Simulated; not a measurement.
Runs of the program on ZnF2. It takes space group P4_2/mnm (No. 136, tetragonal). The conventional cell has a = 4.705 Å, b = 4.705 Å, c = 3.134 Å, α = 90.00°, β = 90.00°, γ = 90.00°. Zn (site symmetry mmm) has 6 F at 2.01 to 2.05 Å as nearest neighbours. F (site symmetry m2m) has 3 Zn at 2.01 to 2.05 Å as nearest neighbours.

```csv
potentials or basis,cutoff (eV),gap on the mesh (eV),pressure (GPa),relaxed volume (Å³/atom)
PseudoDojo stringent (PBE files),1143,3.65,0.0,12.13
built-in PAW earlier set,1050,3.55,0.0,12.19
JTH PAW,1500,(a),0.0,12.18
NC,1320,(b),0.0,12.16
built-in PAW earlier set,1300,3.55,0.0,12.19
```

Alike in all rows: task relaxation of cell and atoms; level PBE; no spin polarisation; cell relaxed; k mesh 6 × 6 × 9; smearing fermi-dirac 0.05 eV.

Task: Estimate the missing entries.

Result: (a) 3.50; (b) 3.61.

Caveats: odd divisions of the mesh miss points on the zone boundary, where band edges often lie, so the gap on the mesh can be too wide; the plane-wave basis is chosen anew once the cell has moved, so the energies of steps on either side of that aren't comparable.

A k mesh can miss the band edges.

The runs don't all hold the same shells in valence.

Run times: 5 timed runs behind this (PBE cell relaxation; inputs of 6 atoms) needed 1.7 to 2.2 min of wall time each (median 1.9 min), on 2 threads of Arm Neoverse V2. Launch command: `dft run input.yaml --threads 2 --pin off --max-ram 5632MiB --backend cpu --events-out ev --progress --plain --runs-dir out`. The hosts were shared, and the program was a development build.
